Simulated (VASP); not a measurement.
# CoPtO2: relaxation of cell and atoms with PBEsol

Crystal: CoPtO2.

```xyz
4
Lattice="1.4035 0.8103 5.9089 -1.4035 0.8103 5.9089 0.0000 -1.6206 5.9089" Properties=species:S:1:pos:R:3 pbc="T T T"
Co    0.0000    0.0000    8.8633
Pt    0.0000    0.0000   17.7267
O     0.0000    0.0000   15.7377
O     0.0000    0.0000    1.9890
```

The cell is a database's computed one.

| Quantity | Value |
| --- | --- |
| Program | VASP 6.6.1 |
| Task | relaxation of cell and atoms |
| Functional | PBEsol |
| Potentials or basis | VASP PAW PBE potentials, release 64 (Co, Pt, O) |
| Cutoff | 600 eV |
| k mesh | 15 × 15 × 15 |
| Occupations | methfessel-paxton, width 0.1 eV |
| Spin | no spin polarisation |
| Further INCAR settings | ALGO = Normal; EDIFF = 1e-07; IBRION = 2; EDIFFG = -0.005; NSW = 90; ISIF = 3 |

| Item | Value |
| --- | --- |
| Pressure after relaxing | 0.0 GPa |
| Band gap on the k mesh | none (metal or under the smearing width) |

Final structure:
```
Co Pt O
1.0
     1.40352    0.81032    5.90889
    -1.40352    0.81032    5.90889
     0.00000   -1.62064    5.90889
Co Pt O
1 1 2
Direct
  0.50000 0.50000 0.50000
  0.00000 0.00000 0.00000
  0.88780 0.88780 0.88780
  0.11220 0.11220 0.11220
```

Levels at points of the mesh, in eV from the Fermi level:
| k point | band 14 | band 15 | band 16 | band 17 | band 18 | band 19 |
| --- | --- | --- | --- | --- | --- | --- |
| (0.00, 0.00, 0.00) | -1.68 | -1.68 | -1.56 | 1.85 | 1.85 | 2.79 |

Run time: 11 min on 2 MPI ranks on Intel(R) Xeon(R) Platinum 8488C (Sapphire Rapids), with other jobs on the host, peak memory 0.64 GiB a rank.

Caveat: the relaxation stopped at its first step, so nothing moved; the PAW data sets were made with another functional, which shifts forces and pressure a little; an odd number of electrons without spin polarisation forces a metal; a magnetic or distorted state may lie lower; the run has no spin polarisation; semilocal functionals often make such compounds metallic where correlation or magnetic order opens a gap, which also shifts bond lengths. The run has no spin-orbit coupling, so splittings on Pt are missing.
